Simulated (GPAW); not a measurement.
CsH:

```xyz
2
Lattice="0.0000 3.1880 3.1880 3.1880 0.0000 3.1880 3.1880 3.1880 0.0000" Properties=species:S:1:pos:R:3 pbc="T T T"
Cs    0.0000    0.0000    0.0000
H     3.1880    3.1880    3.1880
```

```yaml
Program: GPAW 26.7.0
Task: single point
Functional: PBE
Potentials_or_basis: GPAW PAW data sets (gpaw-data 1.2.1)
Cutoff: 600 eV
Basis: pw
k_mesh: 7 × 7 × 7
Occupations: fermi-dirac, width 0.05 eV
Spin: no spin polarisation
```

On this cell: pressure 0.3 GPa; largest force zero by symmetry; band gap on the k mesh 2.57 eV, direct.

The same run follows on a disturbed copy (atoms moved at random, drawn with an rms of 0.05 Å):

```
Cs H
1.0
     0.00000    3.18800    3.18800
     3.18800    0.00000    3.18800
     3.18800    3.18800    0.00000
Cs H
1 1
Direct
  0.00209 0.00962 0.00221
  0.50240 0.49244 0.50701
```

Question: What changes?

Answer: The energy moves by +0.6 meV/atom; pressure 0.3 GPa; largest force 0.035 eV/Å; band gap on the k mesh 2.57 eV, direct.

Forces in eV/Å, atoms in the order of the input:
```
Cs  -0.020  0.008 -0.028
H    0.020 -0.008  0.028
```

Caveats: spin-orbit coupling is left out, which moves the levels of the heavy elements; an odd mesh through Γ misses points on the zone boundary, where band edges often lie.

Of two timed runs behind this (PBE single point; inputs of 2 atoms), the shorter took 10 s of wall time and the longer 73 s, on one thread of Intel Xeon Platinum 8488C (Sapphire Rapids). The hosts were shared with other jobs.
